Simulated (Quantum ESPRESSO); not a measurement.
YSn3:

```xyz
4
Lattice="4.7003 0.0000 0.0000 0.0000 4.7003 0.0000 0.0000 0.0000 4.7003" Properties=species:S:1:pos:R:3 pbc="T T T"
Sn    0.0000    2.3502    2.3502
Sn    2.3502    0.0000    2.3502
Sn    2.3502    2.3502    0.0000
Y     0.0000    0.0000    0.0000
```

The cell is a database's computed one.

| Quantity | Value |
| --- | --- |
| Program | Quantum ESPRESSO 7.5 |
| Task | phonons and electron-phonon coupling |
| Functional | PBE |
| Potentials or basis | SPMS 1.0 PBE |
| Cutoff | 884 eV |
| Density cutoff | 3537 eV |
| k mesh | 3 × 3 × 3 |
| Occupations | methfessel-paxton, width 0.272 eV |
| Spin | no spin polarisation |
| Mixing beta | 0.5 |
| Most SCF iterations | 120 |
| SCF threshold | 8e-10 Ry |
| q mesh | 3 × 3 × 3 |

The cell and the atoms were relaxed first, to 26.04 Å³/atom (a = 4.705 Å, b = 4.705 Å, c = 4.705 Å, α = 90.00°, β = 90.00°, γ = 90.00°), and the response was taken there.

**Question.** Is this structure dynamically stable at this level, and how far does the spectrum reach?

**Answer.** No: the interpolated spectrum has imaginary modes, down to 36i cm⁻¹ near R. The highest frequency is 140 cm⁻¹.

Phonon frequencies at the corners of the path (cm⁻¹, interpolated; i marks imaginary ones):
```
point                                 frequencies
    Γ         0 0 0 73 73 73 93 93 93 135 135 135
    X      53 53 57 57 63 75 91 96 96 111 117 117
    M   45 45 55 56 73 99 105 105 120 121 140 140
    R  36i 36i 36i 48 48 48 49 49 119 119 119 121
```

Phonon states per cell in windows of 10 cm⁻¹ (negative: imaginary):
| from (cm⁻¹) | total | Sn | Y |
| --- | --- | --- | --- |
| -40 | 0.00 | 0.00 | 0.00 |
| -30 | 0.02 | 0.01 | 0.01 |
| -20 | 0.03 | 0.01 | 0.02 |
| -10 | 0.03 | 0.01 | 0.02 |
| 0 | 0.05 | 0.02 | 0.03 |
| 10 | 0.08 | 0.03 | 0.05 |
| 20 | 0.45 | 0.27 | 0.18 |
| 30 | 0.88 | 0.53 | 0.36 |
| 40 | 0.76 | 0.37 | 0.39 |
| 50 | 0.98 | 0.53 | 0.45 |
| 60 | 0.92 | 0.79 | 0.13 |
| 70 | 1.75 | 1.51 | 0.24 |
| 80 | 0.69 | 0.65 | 0.04 |
| 90 | 1.20 | 1.13 | 0.06 |
| 100 | 0.72 | 0.66 | 0.06 |
| 110 | 1.22 | 1.10 | 0.11 |
| 120 | 1.22 | 0.83 | 0.39 |
| 130 | 1.00 | 0.56 | 0.44 |
| 140 | 0.00 | 0.00 | 0.00 |

Caveat: the k mesh is coarse (spacing up to 0.45 Å⁻¹), so the values aren't converged; the mesh is thin for the phonons of a metal; some modes are imaginary; the interpolated spectrum has imaginary branches, which spoil the λ, ω_log and α²F that the log prints; λ from interpolated matrix elements is rough: modes that symmetry makes equal can differ by tens of percent.

The Quantum ESPRESSO run behind this (4 atoms in its input) took 26 min on 4 MPI ranks of Arm Neoverse V2. The host was shared, so the time is rough.
